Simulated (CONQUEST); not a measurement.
**TaC in CONQUEST: convergence with k mesh**

Crystal: TaC.

```
Ta C
1.0
     3.14380    0.00000    0.00000
     0.00000    3.14380    0.00000
     0.00000    0.00000    4.44600
Ta C
2 2
Direct
  0.01679 0.98789 0.98160
  0.51679 0.48789 0.48160
  0.01796 0.00682 0.49681
  0.51796 0.50682 0.99681
```

The cell isn't the ideal one: atoms moved at random.

```yaml
Program: CONQUEST 1.3
Task: convergence study
Functional: PBE
Potentials_or_basis: PseudoDojo NC PBE, DZP, grid cutoff 120 Ha
k_mesh: 1 × 1 × 1
Occupations: fermi-dirac, width 0.05 eV
Spin: no spin polarisation
```

These are the settings of the first run; the series varies k mesh, with any setting tied to it.

Hardware: 1 thread of AMD EPYC 7B13 (Zen 3), on a shared host.

Question: The values tried are 1 × 1 × 1, 2 × 2 × 2, 3 × 3 × 2, 4 × 4 × 3, 5 × 5 × 4, 6 × 6 × 5, 7 × 7 × 5, 8 × 8 × 6, 10 × 10 × 8, 12 × 12 × 9, loosest first. From which on does the gap on the mesh stay within 0.01 eV of the tightest run that finished?

Answer: From 2 × 2 × 2 on.

| k mesh | energy less the tightest run, at zero smearing (meV/atom) | pressure (GPa) | gap on the mesh (eV) | SCF cycles | CPU time (s) | peak memory (GiB) |
| --- | --- | --- | --- | --- | --- | --- |
| 1 × 1 × 1 | 5796.26 | 78.63 | 0.198 | 15 | 58 | 0.78 |
| 2 × 2 × 2 | 212.08 | 12.46 | 0.000 | 8 | 48 | 0.77 |
| 3 × 3 × 2 | 93.00 | 11.47 | 0.000 | 8 | 52 | 0.78 |
| 4 × 4 × 3 | 64.56 | 11.33 | 0.000 | 8 | 64 | 0.78 |
| 5 × 5 × 4 | -22.79 | 10.02 | 0.000 | 8 | 81 | 0.78 |
| 6 × 6 × 5 | -2.26 | 10.21 | 0.000 | 8 | 110 | 0.78 |
| 7 × 7 × 5 | -15.15 | 10.09 | 0.000 | 8 | 110 | 0.78 |
| 8 × 8 × 6 | 1.95 | 10.38 | 0.000 | 8 | 190 | 0.78 |
| 10 × 10 × 8 | -9.88 | 10.17 | 0.000 | 8 | 340 | 0.77 |
| 12 × 12 × 9 | 0.00 | 10.38 | 0.000 | 8 | 480 | 0.77 |

Not settled before the last step: the energy (to 1 meV/atom), the pressure (to 0.1 GPa). Meshes of other sizes hit other points, so gaps and Fermi surfaces needn't settle smoothly. The tightest run that finished is the yardstick and may itself not be fully converged.

Caveat, for the tightest run too: the basis of atomic orbitals isn't converged, which shifts pressures, moduli and gaps. The run has no spin-orbit coupling, so splittings on Ta are missing.
